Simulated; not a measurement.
**LDA, PBE, PBEsol and r²SCAN on LaTe**

```
La Te
1.0
     0.00000    3.24713    3.24713
     3.24713    0.00000    3.24713
     3.24713    3.24713    0.00000
La Te
1 1
Cartesian
  0.0000 0.0000 0.0000
  3.2471 3.2471 3.2471
```

Atom numbers follow the list: La1, Te2.

The cell is the one relaxed in the Materials Project (mp-1560), not relaxed further here; entries there can be hypothetical.

No spin–orbit coupling, which matters for the heavy atoms here.

One fixed cell is solved with several functionals by all-electron LAPW, scalar-relativistically. A positive pressure means that the functional wants a larger cell.

Settings: a Γ-centred 9×9×9 k mesh, Fermi–Dirac smearing of 0.05 eV, basis error target 1 meV/atom, no spin polarisation.

| setting | P (GPa) | lowest level at Γ above −25 eV, from the valence-band top or, without a gap, the Fermi level (eV) |
| --- | --- | --- |
| r²SCAN | ? | ? |
| LDA | -3.93 | -17.12 |
| PBEsol | -2.66 | -17.13 |
| PBE | -0.17 | -17.20 |

Give the missing entry: row "r²SCAN", column "P (GPa)".

0.02.

Fill in "lowest level at Γ above −25 eV, from the valence-band top or, without a gap, the Fermi level (eV)" for the row "r²SCAN".

-18.12.

Time and hardware: 4 timed runs behind this (inputs of 2 atoms) needed 14 to 24 s of wall time each, on one thread of Arm Neoverse V1 (where recorded). Launch command of the longest: `dft run input.yaml --threads 1 --pin off --max-ram 2048MiB --backend cpu --events-out ev --progress --plain --runs-dir out`. Some hosts were shared with other jobs. The program was a development build.
